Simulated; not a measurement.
## Ta$_{2}$CS$_{2}$: where the heat goes in a short trajectory

Level of theory: DFT PBE+D3(BJ), scalar-relativistic, plane waves, PAW. Settings: plane waves to 420 eV, k-mesh 3×3×2 (shifted by 0.0, 0.0, 0.5 steps), Fermi–Dirac smearing 0.052 eV. The mesh is coarse. Spin–orbit coupling is left out, which can shift energies with elements as heavy as these. No spin polarisation.

20 atoms start on the lattice sites below (V = 312.9 Å³, 1.01 times the source cell's; static pressure -1.99 GPa, largest force component 0.18 eV/Å) with velocities drawn for 600 K; Langevin thermostat aiming at the same temperature, fixed cell, 76 steps of 2 fs.

```yaml
crystal:
  lattice:
    - [3.26428, -5.65390, 0.00000]
    - [3.26428, 5.65390, 0.00000]
    - [0.00000, 0.00000, 8.47799]
  atoms:
    - { symbol: Ta, position: [0.66667, 0.33333, 0.85968] }
    - { symbol: Ta, position: [0.16667, 0.33333, 0.85968] }
    - { symbol: Ta, position: [0.66667, 0.83333, 0.85968] }
    - { symbol: Ta, position: [0.16667, 0.83333, 0.85968] }
    - { symbol: Ta, position: [0.33333, 0.16667, 0.14032] }
    - { symbol: Ta, position: [0.83333, 0.16667, 0.14032] }
    - { symbol: Ta, position: [0.33333, 0.66667, 0.14032] }
    - { symbol: Ta, position: [0.83333, 0.66667, 0.14032] }
    - { symbol: C, position: [0.00000, 0.50000, 0.00000] }
    - { symbol: C, position: [0.50000, 0.50000, 0.00000] }
    - { symbol: C, position: [0.00000, 0.00000, 0.00000] }
    - { symbol: C, position: [0.50000, 0.00000, 0.00000] }
    - { symbol: S, position: [0.33333, 0.16667, 0.66759] }
    - { symbol: S, position: [0.83333, 0.16667, 0.66759] }
    - { symbol: S, position: [0.33333, 0.66667, 0.66759] }
    - { symbol: S, position: [0.83333, 0.66667, 0.66759] }
    - { symbol: S, position: [0.66667, 0.33333, 0.33241] }
    - { symbol: S, position: [0.16667, 0.33333, 0.33241] }
    - { symbol: S, position: [0.66667, 0.83333, 0.33241] }
    - { symbol: S, position: [0.16667, 0.83333, 0.33241] }
```

```csv
t (fs),T (K),kinetic energy (meV/atom),potential energy over the first frame (meV/atom),P with the kinetic part (GPa)
0.0,570,73.7,0.0,-1.49
10.0,448,57.9,27.0,-1.26
20.0,264,34.1,44.4,-0.98
30.0,288,37.2,42.0,-0.45
40.0,456,58.9,38.7,0.43
50.0,359,46.5,42.9,1.02
60.0,405,52.3,48.1,1.83
70.0,338,43.7,60.7,2.36
80.0,463,59.8,56.4,1.56
90.0,500,64.7,50.1,0.65
100.0,517,66.8,64.1,-0.14
110.0,508,65.6,65.7,-0.61
120.0,559,72.3,67.6,-0.30
130.0,558,72.1,66.0,0.40
140.0,474,61.3,76.7,1.58
150.0,505,65.3,96.4,2.85
```

T counts 3N degrees of freedom. Means over every step of the second half, not only the rows shown: T = 529 K, kinetic energy 68.4 meV/atom, potential energy 67.1 meV/atom, P = 0.72 GPa.

Task: Does the potential energy follow equipartition for harmonic vibrations?

Result: In a harmonic crystal each vibration holds as much potential as kinetic energy on average; T is counted on all 3N degrees of freedom here, and the thermostat also drives the centre of mass, which has no potential energy, so the share is (N − 1)/N of the kinetic energy, 65.0 meV/atom. The run has 67.1, a ratio of 1.03. That is near one, as for a crystal vibrating about its sites. So short a run gives a rough mean. Electronic entropy is part of the potential energy at this smearing.

Task: Split the rise of pressure into the kinetic part and the rest. Can a thermal Grüneisen parameter be estimated?

Result: The program counts the kinetic part as N k_B T/V = 0.47 GPa. The pressure lies 2.71 GPa over the static one in all, so the forces add 2.24 GPa. For a harmonic mode with ω ∝ V^(−γ) and an amplitude that scales with the cell, the forces add (2γ − 2/3)U/V, which needs no equipartition; when U equals the kinetic energy K, this and the kinetic part 2K/(3V) sum to the Mie–Grüneisen γE_th/V. With U = N × 67.1 meV, γ = 1/3 + V ΔP_forces/(2U) = 1.96, for harmonic vibrations a mean over the modes weighted by their potential energy, for uniform scaling of the cell (in a layered or otherwise anisotropic crystal this differs from γ under hydrostatic pressure). Most solids fall between 1 and 3, and tetrahedral, framework and layered ones often lower; anharmonic motion and pressure swings in a cell of 20 atoms make this value uncertain by tenths or more. The mean pressure differs by 0.5 GPa between the two halves of this window, worth 0.4 in γ, so slow motion isn't averaged out and the value is a rough guess.

Cost: 1 run of about 35 core-minutes (earlier runs that led there not counted), on Arm Neoverse V1 (shared hosts).